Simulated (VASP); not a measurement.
ZrIr3:

```
Zr Ir
1.0
     3.94000    0.00000    0.00000
     0.00000    3.94000    0.00000
     0.00000    0.00000    3.94000
Zr Ir
1 3
Cartesian
  0.0000 0.0000 0.0000
  0.0000 1.9700 1.9700
  1.9700 0.0000 1.9700
  1.9700 1.9700 0.0000
```

```yaml
Program: VASP 6.6.1
Task: relaxation of cell and atoms
Functional: PBE
Potentials_or_basis: VASP PAW PBE potentials, release 64 (Zr_sv, Ir)
Cutoff: 520 eV
k_mesh: 9 × 9 × 9
Occupations: gaussian, width 0.1 eV
Spin: no spin polarisation
```

At the start: pressure 8.2 GPa; volume 15.29 Å³/atom.

**Question.** Where does the relaxation end?

**Answer.** Over 4 steps the energy falls by 10.9 meV/atom and the volume is 15.73 Å³/atom (+2.9 %); space group Pm-3m (No. 221, to 0.05 Å).

The path:
```tsv
step	energy change (eV)	largest force (eV/Å)	pressure (GPa)	volume (Å³)
1	0.0000	0.0000	8.18	61.16
2	0.2931	0.0000	-18.31	68.34
3	-0.0434	0.0000	-0.24	62.97
4	-0.0434	0.0000	-0.02	62.92
```

Final structure:
```
Zr Ir
1.0
     3.97734    0.00000    0.00000
     0.00000    3.97734    0.00000
     0.00000    0.00000    3.97734
Zr Ir
1 3
Direct
  0.00000 0.00000 0.00000
  0.00000 0.50000 0.50000
  0.50000 0.00000 0.50000
  0.50000 0.50000 0.00000
```

Timing: the PBE cell relaxation behind this (4 atoms in its input) needed 79 s on one MPI rank of Intel Xeon 6975P-C (Granite Rapids). Command: `mpirun -np 1 vasp_std > vasp.out`. The host was shared, so the time is rough.
